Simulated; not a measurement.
input.yaml

```yaml
crystal:
  lattice:
    - [3.196, 0.0, 0.0]
    - [0.0, 3.196, 0.0]
    - [0.0, 0.0, 3.196]
  atoms:
    - { symbol: In, position: [0.5, 0.5, 0.5] }
    - { symbol: Rh, position: [0.0, 0.0, 0.0] }
basis:
  ecutwfc: 500
kpoints:
  mp_grid: { grid: [14, 14, 14] }
hamiltonian:
  xc: r2scan
scf:
  occupations: { method: gaussian, width: 0.1 }
output:
  forces: true
  stress: true
  eigenvalues: true
  populations: true
```

Run as
```bash
dft run input.yaml --threads 1 --pin off --max-ram 2560MiB --backend cpu --events-out ev --progress --plain --runs-dir out
```

Method: DFT r2SCAN, scalar-relativistic, plane waves, PAW.

Abridged output:

```
Pseudopotentials: kind: paw
Pseudopotential: In, paw, valence charge 13, recommended cutoff 500 eV (meta_gga)
Pseudopotential: Rh, paw, valence charge 17, recommended cutoff 500 eV (meta_gga)
Functional definition: r2SCAN
Crystal: 2 atoms, lattice volume = 32.645 Å³
Basis set: ecut = 500 eV, 799 PW (Γ), exchange–correlation on 96×96×96 points (64 copies of the dense FFT grid, shifted against one another)
Bands: 19, of which v1, the nominal top of the filled ones, is band 15 counted from 1 (14 counted from 0)
Symmetry: 48 space group operations
Space group: Pm-3m (ITA 221), of the structure as read, at distance tolerance 3.2e-5 Å
k-points: 120 of 2744
Initial density: superposition of atomic densities (neutral atoms: chi_scale 0, normalization atom), corrected by the library's trained network
Initial wavefunctions: pseudopotential atomic-orbital guess
Functional: x = r2scan, c = r2scan; τ floored in thin density (d = 2e-4 eV/Å³)
SCF iter   1: F=—  HF=-12028.116376 eV  |F-HF|=—  |Δ(HF+E_count)|=         —  Δρ=1.03e-2  dr2=1.62e-2  dr2_τ=1.44e-2  ethr=1.77e-3  ⟨swp⟩=5.4  Hψ=9884  notcnv=0
SCF iter   2: F=—  HF=-12028.128204 eV  |F-HF|=—  |Δ(HF+E_count)|=   1.18e-2  Δρ=5.64e-3  dr2=5.70e-3  dr2_τ=2.30e-4  ethr=5.41e-5  ⟨swp⟩=2.5  Hψ=4526  notcnv=0
SCF iter   3: F=—  HF=-12028.129481 eV  |F-HF|=—  |Δ(HF+E_count)|=   1.28e-3  Δρ=4.88e-3  dr2=1.04e-2  dr2_τ=6.38e-4  ethr=1.90e-5  ⟨swp⟩=3.0  Hψ=3868  notcnv=0
SCF iter   4: F=—  HF=-12028.127380 eV  |F-HF|=—  |Δ(HF+E_count)|=   2.10e-3  Δρ=6.05e-4  dr2=5.65e-5  dr2_τ=8.88e-6  ethr=1.90e-5  ⟨swp⟩=2.0  Hψ=2904  notcnv=0
SCF iter   5: F=—  HF=-12028.127456 eV  |F-HF|=—  |Δ(HF+E_count)|=   7.59e-5  Δρ=3.99e-4  dr2=7.23e-5  dr2_τ=4.24e-6  ethr=1.88e-7  ⟨swp⟩=2.0  Hψ=4098  notcnv=0
SCF iter   6: F=—  HF=-12028.127443 eV  |F-HF|=—  |Δ(HF+E_count)|=   1.23e-5  Δρ=4.64e-5  dr2=9.27e-7  dr2_τ=4.75e-8  ethr=1.88e-7  ⟨swp⟩=2.0  Hψ=2786  notcnv=0
SCF iter   7: F=-12028.127443 eV  HF=-12028.127443 eV  |F-HF|=3.46e-8  |Δ(HF+E_count)|=   5.59e-8  Δρ=1.10e-5  dr2=5.01e-8  dr2_τ=9.10e-10  ethr=3.33e-10  ⟨swp⟩=3.6  Hψ=10581  notcnv=0
SCF 1 converged in 7 iterations: F = -12028.127443 eV  dr2 = 5.01e-8
SCF converged after 7 iterations
Free energy (F): -12028.127443 eV
Harris-Foulkes:  -12028.127443 eV  (|F-HF|=3.46e-8)
Internal energy: -12028.122052 eV  (E = F + TS)
E sigma→0 (E₀):  -12028.124748 eV
Entropy (-TS):   -0.005391 eV (-2.695 meV/atom)
Fermi energy:    18.147774 eV
--- Per-component energies (eV) ---
  E_band       = -97.814523
  E_kinetic    = 822.652653
  E_local      = -2622.072787  (includes V_loc(G=0)·N_el)
  E_nonlocal   = 726.772742
  E_hartree    = 981.011263
  E_xc         = -418.739372
  E_vxc        = -422.664006  (∫ρ·V_xc dr)
  E_paw        = -7792.416630  (= ΣΔE_a)
  E_vpaw       = -593.430772  (= ΣTr[D̂ρ^β])
  E_aug_tail   = 0.000657  (compensation charges beyond the density's cutoff)
  E_vtau       = 28.914639  (kinetic-family band-sum trace: ∫τ·v_τ [+ j·A + Jᵃ·Aᵃ] dr)
  E_ewald      = -3725.926164
  E_core_change = 0.595586  (= ΣΔE_core)
  E_smearing   = -0.005391  (= −TS)
--- Forces (eV/Å), atoms counted from 1 ---
  atom   1  In     0.00000000     0.00000000     0.00000000
  atom   2  Rh     0.00000000     0.00000000     0.00000000
--- Stress (GPa, compression-positive) ---
        1.319864       0.000000       0.000000
        0.000000       1.319864       0.000000
        0.000000       0.000000       1.319864
  P = ⅓ Tr σ = 1.3199 GPa (13.199 kbar)
--- Band table (eV; the first three rows and the last of 120) ---
  k-point 0: bands = ["-62.3440", "-29.4669", "-29.4669", "-29.4669", "2.4623", "2.4623", "2.9875", "2.9875", "2.9875", "7.2739", "14.5532", "14.5532", "16.7613", "16.7613", "16.7613", "23.0554", "23.0554", "23.0554", "29.8908"]
  k-point 1: bands = ["-62.3438", "-29.4706", "-29.4667", "-29.4667", "2.4664", "2.4844", "2.9813", "2.9813", "2.9897", "7.3656", "14.5534", "14.5671", "16.6648", "16.6648", "16.7557", "22.4959", "23.2636", "23.2636", "30.0114"]
  k-point 2: bands = ["-62.3432", "-29.4809", "-29.4659", "-29.4659", "2.4781", "2.5465", "2.9638", "2.9638", "2.9957", "7.6399", "14.5541", "14.5832", "16.4161", "16.4161", "16.7400", "21.2774", "23.8473", "23.8473", "29.8818"]
  k-point 119: bands = ["-62.3314", "-29.5260", "-29.5260", "-29.5260", "2.6580", "2.6580", "2.6580", "3.2577", "3.2577", "13.0888", "13.0888", "13.0888", "17.6317", "17.6317", "18.8057", "22.5526", "22.5526", "22.5526", "24.0397"]
--- Löwdin populations: 2 sites ---
  site symbol q [e]
     0     In     12.9879
     1     Rh     16.9316
  spilling = 0.002683 (of n_electrons = 30.000000)
```

The calculation finished and met its thresholds.

Time: 11 s on 1 thread of Arm Neoverse V1 (shared host), peak memory 0.43 GiB.